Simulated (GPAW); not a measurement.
Ga2Cu in GPAW: convergence with k mesh

Crystal: Ga2Cu.

```
Ga Cu
1.0
     2.83000    0.00000    0.00000
     0.00000    2.83000    0.00000
     0.00000    0.00000    5.83900
Ga Cu
2 1
Direct
  0.50000 0.50000 0.70500
  0.50000 0.50000 0.29500
  0.00000 0.00000 0.00000
```

| Property | Result |
| --- | --- |
| Program | GPAW 26.7.0 |
| Task | convergence study |
| Functional | r2SCAN |
| Potentials or basis | GPAW PAW data sets (gpaw-data 1.2.1) |
| Cutoff | 600 eV |
| Basis | pw |
| k mesh | 2 × 2 × 1 |
| Occupations | fermi-dirac, width 0.05 eV |
| Spin | no spin polarisation |

These are the settings of the first run; the series varies k mesh, with any setting tied to it.

Hardware: 1 thread of Arm Neoverse V1 (shared host).

| k mesh | energy less the tightest run, at zero smearing (meV/atom) | pressure (GPa) | largest force (eV/Å) | SCF cycles | CPU time (s) | peak memory (GiB) |
| --- | --- | --- | --- | --- | --- | --- |
| 2 × 2 × 1 | -1.63 | -9.46 | 0.867 | 12 | 7.9 | 0.25 |
| 3 × 3 × 2 | 225.28 | -0.95 | 1.372 | 12 | 12 | 0.25 |
| 4 × 4 × 2 | 14.39 | -0.38 | 1.108 | 12 | 20 | 0.25 |
| 5 × 5 × 3 | -51.03 | -3.17 | 1.286 | 12 | 20 | 0.25 |
| 6 × 6 × 3 | 7.08 | -2.20 | 1.008 | 12 | 32 | 0.26 |
| 7 × 7 × 4 | 24.14 | -2.42 | 1.056 | 12 | 45 | 0.27 |
| 8 × 8 × 4 | -5.06 | -2.45 | 1.149 | 12 | 69 | 0.28 |
| 10 × 10 × 5 | 1.36 | -2.40 | 1.007 | 12 | 91 | 0.3 |
| 12 × 12 × 6 | 0.00 | -2.59 | 1.058 | 12 | 160 | 0.34 |

Not settled before the last step: the energy (to 1 meV/atom), the pressure (to 0.1 GPa), the largest force (to 0.005 eV/Å). Meshes of other sizes hit other points, so gaps and Fermi surfaces needn't settle smoothly. The tightest run that finished is the yardstick and may itself not be fully converged.

Caveat, for the tightest run too: with these Cu and Au data sets, volumes or pressures lay over 1.5 % or 2 GPa off other programs in two to four cells of ten; the PAW data sets were made with another functional, which shifts forces and pressure a little.
